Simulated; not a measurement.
Runs of the program on P. The cell holds a slab with vacuum, 4 atoms: a = 3.284 Å, b = 34.857 Å, c = 4.632 Å, α = 90.00°, β = 90.00°, γ = 90.00°. The slab is cut from a database's or a generator's crystal, which needn't be the stable form of the element.

```tsv
task	level	cutoff (eV)	gap on the mesh (eV)	V0 of scaled cells (Å³/atom)	B0 (GPa)	largest force (eV/Å)
band structure	LDA	224	0.85	-	-	0.17
equation of state	LDA	-	-	(b)	12	-
band structure	r2SCAN	223	1.11	-	-	0.10
equation of state	PBEsol	-	-	132.27	12	-
band structure	PBEsol	224	(a)	-	-	0.27
equation of state	r2SCAN	-	-	133.68	12	-
```

Alike in all rows: potentials or basis all-electron LAPW, scalar-relativistic; no spin polarisation; cell as given; k mesh 8 × 1 × 6; smearing fermi-dirac 0.05 eV; basis error allowed 0.002 eV/atom.

Problem. Fill in the values left out.

Solution. (a) 0.89; (b) 129.85.

Caveats: the cell was scaled at fixed shape and fractional positions, which overstates the stiffness of a crystal with free parameters, most of all of layers and chains (some runs).

Runs at the PBE level aren't shown here.

Timing: 6 timed runs behind this (inputs of 4 atoms) took 75 s to 2.4 min of wall time each (median 92 s), on 2 threads of Arm Neoverse V1 or Intel Xeon 6975P-C (Granite Rapids). The hosts were shared with other jobs. The program was a development build.
